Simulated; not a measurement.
# MoS2: notebook, part 2 of 2

Earlier steps stand in the parts before.

## 3. Single point, PBE, 29.82 Å³/atom (volume scaled by 0.94)

Contents of input.yaml:

```yaml
crystal:
  lattice:
    - [3.1195325729, 0.0, 0.0]
    - [-1.5597662865, 2.7015944561, 0.0]
    - [0.0, 0.0, 21.2281547802]
  atoms:
    - { symbol: Mo, position: [0.3333333333, 0.6666666667, 0.85116023] }
    - { symbol: Mo, position: [0.6666666667, 0.3333333333, 0.14883977] }
    - { symbol: S, position: [0.6666666667, 0.3333333333, 0.77962539] }
    - { symbol: S, position: [0.3333333333, 0.6666666667, 0.077251] }
    - { symbol: S, position: [0.6666666667, 0.3333333333, 0.922749] }
    - { symbol: S, position: [0.3333333333, 0.6666666667, 0.22037461] }
hamiltonian:
  xc: pbe
  pseudopotentials: { kind: paw, core: small }
kpoints:
  mp_grid: { grid: [10, 10, 2] }
scf:
  occupations: { method: fermi_dirac, width: 0.05 }
output:
  forces: true
  stress: true
  eigenvalues: true
```

Potentials or basis: built-in PAW.

On the command line:

```bash
$ dft run input.yaml --threads 2 --pin off --max-ram 5120MiB --backend cpu --events-out ev --progress --plain --runs-dir out
```

Standard output:

```text
Warning: of Mo the run reads no dataset of the core that `hamiltonian.pseudopotentials.core` asks for: this build lists none beside the file that it uses, or the input names that file
Warning: RAYON_NUM_THREADS=2 ignored (pool sized by the plan → 2); use --threads N
Engine: dft, x86_64-unknown-linux-gnu
Pseudopotentials: kind: paw
Pseudopotential: Mo, paw, valence charge 14, recommended cutoff 420 eV (normal), Mo.paw
Pseudopotential: S, paw, valence charge 6, recommended cutoff 420 eV (normal), S.paw
Functional definition: PBE
  parameter kappa = 0.804
  parameter beta = 0.06672455060314922
  exchange = pbe_x(kappa = kappa, mu = beta*pi^2/3)
  correlation = pbe_c(beta = beta)
Crystal: 6 atoms, lattice volume = 178.905 Å³
Basis set: ecut = 420 eV, 3467 PW (Γ), exchange–correlation on 48×48×288 points (8 copies of the dense FFT grid, shifted against one another)
Bands: 32, of which v1, the nominal top of the filled ones, is band 26 counted from 1 (25 counted from 0)
Symmetry: 12 space group operations
Space group: P-3m1 (ITA 164), of the structure as read, at distance tolerance 5.6e-5 Å
k-points: 28 of 200
Non-local potential: Mo, projectors of the file, l = 0: 3, l = 1: 2, l = 2: 2, l = 3: 1
Non-local potential: S, projectors of the file, l = 0: 2, l = 1: 2, l = 2: 2
PAW form: soft (Blöchl's): semilocal exchange-correlation on the pseudo side does not see the compensation charge
PAW one-centre angular grid: Mo, 590 points (default); XC on 64 Gauss nodes
PAW one-centre angular grid: S, 110 points (default); XC on 64 Gauss nodes
Initial density: superposition of atomic densities (neutral atoms: chi_scale 0, normalization atom), corrected by the library's trained network
Initial wavefunctions: pseudopotential atomic-orbital guess
Functional: x = pbe(κ = 0.804, μ = 0.2195149727645171), c = pbe(β = 0.06672455060314922)
SCF iter   1: F=—  HF=-13525.352057 eV  |F-HF|=—  |Δ(HF+E_count)|=         —  Δρ=4.82e-3  dr2=6.43e-2  ethr=1.77e-3  ⟨swp⟩=9.0  Hψ=5011  notcnv=0
preconditioner: auto → none  [insulator: Δε(μ)=1.438 eV  Ē_g=8.056 eV  σ=0.050 eV  W_gap=1.00  n_scr=14 (ndim 8)  ℏωp=16.7 eV  f_vac=0.410  D(μ)=0.00/eV (n_scr^D=0)  ε∞_Penn≈5.3]
SCF iter   2: F=—  HF=-13525.442046 eV  |F-HF|=—  |Δ(HF+E_count)|=   9.00e-2  Δρ=7.04e-3  dr2=9.17e-1  ethr=1.24e-4  ⟨swp⟩=4.6  Hψ=2395  notcnv=0  defer=10
SCF iter   3: F=—  HF=-13525.358756 eV  |F-HF|=—  |Δ(HF+E_count)|=   8.33e-2  Δρ=2.42e-3  dr2=2.53e-2  ethr=1.24e-4  ⟨swp⟩=3.9  Hψ=2002  notcnv=0  defer=10
SCF iter   4: F=—  HF=-13525.360318 eV  |F-HF|=—  |Δ(HF+E_count)|=   1.56e-3  Δρ=2.04e-3  dr2=1.45e-2  ethr=4.87e-5  ⟨swp⟩=2.0  Hψ=1382  notcnv=0  defer=10
SCF iter   5: F=—  HF=-13525.360282 eV  |F-HF|=—  |Δ(HF+E_count)|=   3.61e-5  Δρ=5.61e-4  dr2=5.69e-4  ethr=2.79e-5  ⟨swp⟩=2.0  Hψ=1139  notcnv=0  defer=10
SCF iter   6: F=—  HF=-13525.360391 eV  |F-HF|=—  |Δ(HF+E_count)|=   1.09e-4  Δρ=1.41e-4  dr2=5.98e-5  ethr=1.09e-6  ⟨swp⟩=2.1  Hψ=1404  notcnv=0  defer=10
SCF iter   7: F=—  HF=-13525.360416 eV  |F-HF|=—  |Δ(HF+E_count)|=   2.51e-5  Δρ=3.03e-5  dr2=2.74e-6  ethr=1.15e-7  ⟨swp⟩=2.5  Hψ=1533  notcnv=0  defer=10
SCF iter   8: F=-13525.360416 eV  HF=-13525.360416 eV  |F-HF|=9.40e-8  |Δ(HF+E_count)|=   2.41e-7  Δρ=5.01e-6  dr2=1.69e-8  ethr=1.92e-10  ⟨swp⟩=7.5  Hψ=5385  notcnv=0
SCF 1 converged in 8 iterations: F = -13525.360416 eV  dr2 = 1.69e-8
SCF converged after 8 iterations
Free energy (F): -13525.360416 eV
Harris-Foulkes:  -13525.360416 eV  (|F-HF|=9.40e-8)
Internal energy: -13525.360416 eV  (E = F + TS)
E sigma→0 (E₀):  -13525.360416 eV
Entropy (-TS):   -0.000000 eV (-0.000 meV/atom)
Fermi energy:    4.823355 eV
--- Per-component energies (eV) ---
  E_band       = -655.374377
  E_kinetic    = 1322.600166
  E_local      = -24984.529804  (includes V_loc(G=0)·N_el)
  E_nonlocal   = 399.099559
  E_hartree    = 11864.949038
  E_xc         = -760.629291
  E_vxc        = -814.826721  (∫ρ·V_xc dr)
  E_paw        = -8803.834559  (= ΣΔE_a)
  E_vpaw       = -307.620640  (= ΣTr[D̂ρ^β])
  E_aug_tail   = 0.000071  (compensation charges beyond the density's cutoff)
  E_ewald      = 7436.984405
  E_smearing   = -0.000000  (= −TS)
  E_closure    = 0.000000  (closes the sum)
  Σ components = -13525.360416   (vs F -13525.360416, Δ=0.00e0)
--- Forces (eV/Å), atoms counted from 1 ---
  atom   1  Mo     0.00000000     0.00000000    -0.00007371
  atom   2  Mo     0.00000000     0.00000000     0.00007371
  atom   3  S      0.00000000    -0.00000000    -1.36417898
  atom   4  S     -0.00000000     0.00000000    -1.28357112
  atom   5  S      0.00000000    -0.00000000     1.28357112
  atom   6  S     -0.00000000     0.00000000     1.36417898
  max |Σ_I F_I| component: 4.44e-16 eV/Å
--- Stress (GPa, compression-positive) ---
        6.229739      -0.000000      -0.000000
        0.000000       6.229739      -0.000000
       -0.000000      -0.000000       7.660823
  P = ⅓ Tr σ = 6.7068 GPa (67.068 kbar)
--- Band table (eV; the first three rows and the last of 28) ---
  k-point 0: bands = ["-57.0515", "-57.0515", "-31.2555", "-31.2555", "-30.9803", "-30.9803", "-30.9803", "-30.9803", "-10.7869", "-10.7076", "-9.3023", "-9.1625", "-2.4355", "-2.0679", "0.8509", "0.8509", "0.8539", "0.8539", "1.4633", "2.0774", "2.0774", "2.0890", "2.0890", "2.3352", "3.5564", "4.1449", "6.6692", "6.6692", "6.6764", "6.6764", "7.0184", "7.0184"]
  k-point 1: bands = ["-57.0515", "-57.0515", "-31.2555", "-31.2555", "-30.9803", "-30.9803", "-30.9803", "-30.9803", "-10.7869", "-10.7076", "-9.3023", "-9.1625", "-2.4356", "-2.0679", "0.8509", "0.8509", "0.8539", "0.8539", "1.4633", "2.0773", "2.0773", "2.0890", "2.0890", "2.3352", "3.5565", "4.1449", "6.6692", "6.6692", "6.6764", "6.6764", "7.0184", "7.0184"]
  k-point 2: bands = ["-57.0467", "-57.0467", "-31.2461", "-31.2461", "-31.0269", "-31.0269", "-30.9907", "-30.9907", "-10.6243", "-10.5454", "-9.2401", "-9.1068", "-2.2629", "-1.8981", "0.5256", "0.5320", "0.9429", "1.0215", "1.0266", "1.3425", "1.8299", "1.8434", "2.3971", "2.8039", "3.5169", "3.9717", "6.4960", "6.5194", "6.6053", "6.7111", "6.8190", "6.8839"]
  k-point 27: bands = ["-56.9959", "-56.9959", "-31.3570", "-31.3570", "-31.2498", "-31.2498", "-31.1457", "-31.1457", "-8.4303", "-8.4129", "-8.3615", "-8.3489", "-2.0412", "-1.9957", "-1.4275", "-1.3704", "-0.3378", "-0.3126", "0.0420", "0.1363", "0.5667", "0.7245", "1.6245", "1.7498", "3.5089", "3.5639", "5.6200", "5.6460", "6.7791", "7.1686", "7.3789", "7.4908"]
```

Run time: 3.2 s. Hardware: 2 threads of INTEL XEON PLATINUM 8581C at 2.10GHz (Emerald Rapids), shared host; peak memory 0.56 GiB.

Results:

* Free energy: -13525.3604 eV
* Largest force: 1.364 eV/Å
* Band gap on the k mesh: 1.48 eV, indirect (least direct gap 2.06 eV)

## 4. Single point, PBE, 30.45 Å³/atom (volume scaled by 0.96)

input.yaml: that of step 3 with these lines changed.

```diff
@@ -2,5 +2,5 @@
   lattice:
-    - [3.1195325729, 0.0, 0.0]
-    - [-1.5597662865, 2.7015944561, 0.0]
-    - [0.0, 0.0, 21.2281547802]
+    - [3.141501836, 0.0, 0.0]
+    - [-1.570750918, 2.720620396, 0.0]
+    - [0.0, 0.0, 21.3776537535]
   atoms:
```

On the command line:

```bash
$ dft run input.yaml --threads 2 --pin off --max-ram 5120MiB --backend cpu --events-out ev --progress --plain --runs-dir out
```

Wall time 3.3 s (2 threads of INTEL XEON PLATINUM 8581C at 2.10GHz (Emerald Rapids), shared host); peak memory 0.56 GiB.

The run converged. Its results:

* Free energy: -13525.4932 eV
* Largest force: 0.957 eV/Å
* Band gap on the k mesh: 1.44 eV, indirect (least direct gap 2.00 eV)

## 5. Single point, PBE, 31.09 Å³/atom (volume scaled by 0.98)

input.yaml: that of step 4 with these lines changed.

```diff
@@ -2,5 +2,5 @@
   lattice:
-    - [3.141501836, 0.0, 0.0]
-    - [-1.570750918, 2.720620396, 0.0]
-    - [0.0, 0.0, 21.3776537535]
+    - [3.1631680506, 0.0, 0.0]
+    - [-1.5815840253, 2.7393838882, 0.0]
+    - [0.0, 0.0, 21.5250905073]
   atoms:
```

On the command line:

```bash
$ dft run input.yaml --threads 2 --pin off --max-ram 5120MiB --backend cpu --events-out ev --progress --plain --runs-dir out
```

Wall time 3.3 s (2 threads of INTEL XEON PLATINUM 8581C at 2.10GHz (Emerald Rapids), shared host); peak memory 0.57 GiB.

It converged, with:

* Free energy: -13525.5766 eV
* Largest force: 0.581 eV/Å
* Band gap on the k mesh: 1.41 eV, indirect (least direct gap 1.94 eV)

## 6. Single point, PBE, 31.72 Å³/atom

input.yaml: that of step 5 with these lines changed.

```diff
@@ -2,5 +2,5 @@
   lattice:
-    - [3.1631680506, 0.0, 0.0]
-    - [-1.5815840253, 2.7393838882, 0.0]
-    - [0.0, 0.0, 21.5250905073]
+    - [3.184541456, 0.0, 0.0]
+    - [-1.592270728, 2.7578938003, 0.0]
+    - [0.0, 0.0, 21.67053472]
   atoms:
```

Potentials or basis: built-in PAW.

On the command line:

```bash
$ dft run input.yaml --threads 2 --pin off --max-ram 5120MiB --backend cpu --events-out ev --progress --plain --runs-dir out
```

It took 3.3 s on 2 threads of INTEL XEON PLATINUM 8581C at 2.10GHz (Emerald Rapids), shared host; peak memory 0.57 GiB.

It converged, with:

```yaml
Free_energy: -13525.6155 eV
Largest_force: 0.234 eV/Å
Band_gap_on_the_k_mesh: 1.38 eV, indirect (least direct gap 1.89 eV)
```

## 7. Single point, PBE, 32.36 Å³/atom (volume scaled by 1.02)

input.yaml: that of step 6 with these lines changed.

```diff
@@ -2,5 +2,5 @@
   lattice:
-    - [3.184541456, 0.0, 0.0]
-    - [-1.592270728, 2.7578938003, 0.0]
-    - [0.0, 0.0, 21.67053472]
+    - [3.2056317491, 0.0, 0.0]
+    - [-1.6028158746, 2.7761585299, 0.0]
+    - [0.0, 0.0, 21.8140523775]
   atoms:
```

On the command line:

```bash
$ dft run input.yaml --threads 2 --pin off --max-ram 5120MiB --backend cpu --events-out ev --progress --plain --runs-dir out
```

Wall time 3.3 s (2 threads of INTEL XEON PLATINUM 8581C at 2.10GHz (Emerald Rapids), shared host); peak memory 0.56 GiB.

It converged, with:

```yaml
Free_energy: -13525.6145 eV
Largest_force: 0.141 eV/Å
Band_gap_on_the_k_mesh: 1.35 eV, indirect (least direct gap 1.84 eV)
```

## 8. Single point, PBE, 32.99 Å³/atom (volume scaled by 1.04)

input.yaml: that of step 7 with these lines changed.

```diff
@@ -2,5 +2,5 @@
   lattice:
-    - [3.2056317491, 0.0, 0.0]
-    - [-1.6028158746, 2.7761585299, 0.0]
-    - [0.0, 0.0, 21.8140523775]
+    - [3.226448123, 0.0, 0.0]
+    - [-1.6132240615, 2.7941860385, 0.0]
+    - [0.0, 0.0, 21.9557060374]
   atoms:
```

On the command line:

```bash
$ dft run input.yaml --threads 2 --pin off --max-ram 5120MiB --backend cpu --events-out ev --progress --plain --runs-dir out
```

Wall time 3.5 s (2 threads of INTEL XEON PLATINUM 8581C at 2.10GHz (Emerald Rapids), shared host); peak memory 0.58 GiB.

Results (log left out):

- Free energy: -13525.5776 eV
- Largest force: 0.433 eV/Å
- Band gap on the k mesh: 1.33 eV, indirect (least direct gap 1.79 eV)

## 9. Single point, PBE, 33.62 Å³/atom (volume scaled by 1.06)

input.yaml: that of step 8 with these lines changed.

```diff
@@ -2,5 +2,5 @@
   lattice:
-    - [3.226448123, 0.0, 0.0]
-    - [-1.6132240615, 2.7941860385, 0.0]
-    - [0.0, 0.0, 21.9557060374]
+    - [3.2469993021, 0.0, 0.0]
+    - [-1.623499651, 2.8119838817, 0.0]
+    - [0.0, 0.0, 22.0955550693]
   atoms:
@@ -23 +23,5 @@
   eigenvalues: true
+  write_density: true
+  write_potential: true
+  elf: true
+  volumetric_format: npy
```

Potentials or basis: built-in PAW.

On the command line:

```bash
$ dft run input.yaml --threads 2 --pin off --max-ram 5120MiB --backend cpu --events-out ev --progress --plain --runs-dir out
```

It took 4.3 s on 2 threads of INTEL XEON PLATINUM 8581C at 2.10GHz (Emerald Rapids), shared host; peak memory 0.58 GiB.

The run converged. Its results:

| Quantity | Value |
| --- | --- |
| Free energy | -13525.5086 eV |
| Largest force | 0.703 eV/Å |
| Band gap on the k mesh | 1.30 eV, indirect (least direct gap 1.74 eV) |

## 10. Equation of state, PBE

Potentials or basis: built-in PAW small core.

No new run: the results of the series are fitted here.

What came out:

| Item | Value |
| --- | --- |
| Equilibrium volume | 32.02 Å³/atom |
| Bulk modulus at fixed shape and positions | 81 GPa |
| Pressure derivative of the bulk modulus | 4.4 |

Energy against volume, from the lowest point:
```csv
volume (Å³/atom),energy (meV/atom)
29.817,42.51
30.452,20.37
31.086,6.48
31.721,0.00
32.355,0.17
32.990,6.31
33.624,17.81
```

Caveat: the cell was scaled at fixed shape and fractional positions, which overstates the stiffness of a crystal with free parameters, most of all of layers and chains.
